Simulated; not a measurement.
# TaF3: the effect of functional

The system is TaF3.

```xyz
4
Lattice="3.8485 0.0000 0.0000 0.0000 3.8485 0.0000 0.0000 0.0000 3.8485" Properties=species:S:1:pos:R:3 pbc="T T T"
Ta    0.0000    0.0000    0.0000
F     0.0000    0.0000    1.9242
F     0.0000    1.9242    0.0000
F     1.9242    0.0000    0.0000
```

The cell isn't the ideal one: volume scaled by 0.96.

Alike in all runs:

* Program: an electronic-structure code
* Task: single point
* Potentials or basis: all-electron LAPW, scalar-relativistic
* Cutoff: 482 eV (chosen from the basis error)
* Basis error allowed: 0.002 eV/atom
* k mesh: 7 × 7 × 7
* Occupations: fermi-dirac, width 0.05 eV
* Spin: no spin polarisation

| functional | pressure (GPa) |
| --- | --- |
| LDA | 24.1 |
| PBEsol | ? |
| r2SCAN | 31.3 |

Problem. What does the run with functional PBEsol give?

Solution. Pressure 29.3 GPa.

Timing: 3 timed runs behind this (inputs of 4 atoms) took 12 to 17 s of wall time each, on 2 threads of Arm Neoverse V2. The hosts were shared with other jobs. The program was a development build.
